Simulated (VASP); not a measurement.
# GaAgSe₂: electric field gradients, 5 variants

GaAgSe₂, I-42d (no. 122), 8 atoms in the cell. PBE, electric field gradients; PAW potentials Ag, Se, Ga_d (PBE set).

| Cell | Vzz of Ga (V/Å²) | Vzz of Se (V/Å²) | Vzz of Ag (V/Å²) | Time (s) |
|---|---|---|---|---|
| strain = -0.02 | 2.91 | -166.08 | 50.89 | 61 |
| strain = -0.01 | 1.29 | -167.46 | 47.78 | 61 |
| as given | -0.28 | -168.85 | 44.74 | 61 |
| strain = 0.01 | -1.83 | -170.25 | 41.77 | 58 |
| strain = 0.02 | -3.34 | -171.66 | 38.87 | 58 |

Limits: The strain is along z alone, with the lattice in the plane and the fractional coordinates held.

## Input of the first row

INCAR:
```
GGA = PE
PREC = Accurate
ENCUT = 450
EDIFF = 1E-7
LREAL = False
LASPH = True
ALGO = Normal
NELM = 120
LWAVE = False
LCHARG = False
ISMEAR = 0
SIGMA = 0.02
KPAR = 4
LEFG = True
QUAD_EFG = 0 0 171
```

KPOINTS:
```
k-points
0
Gamma
  6 6 6
```

POSCAR:
```
GaAgSe2
1.0
   -2.9960500000      2.9960500000      5.3326700000
    2.9960500000     -2.9960500000      5.3326700000
    2.9960500000      2.9960500000     -5.3326700000
Ag Se Ga
2 4 2
Direct
    0.7500000000      0.2500000000      0.5000000000
    0.0000000000      0.0000000000      0.0000000000
    0.1633000000      0.6250000000      0.0383000000
    0.8750000000      0.8367000000      0.4617000000
    0.5867000000      0.1250000000      0.9617000000
    0.3750000000      0.4133000000      0.5383000000
    0.2500000000      0.7500000000      0.5000000000
    0.5000000000      0.5000000000      0.0000000000
```

Commands:
```
cat potpaw_PBE.64/Ag/POTCAR potpaw_PBE.64/Se/POTCAR potpaw_PBE.64/Ga_d/POTCAR > POTCAR
mpirun -np 4 vasp_std > vasp.out
```

VASP 6.6.1 took 61 s on 4 cores (AMD EPYC 9R45 (Zen 5)), a shared host.
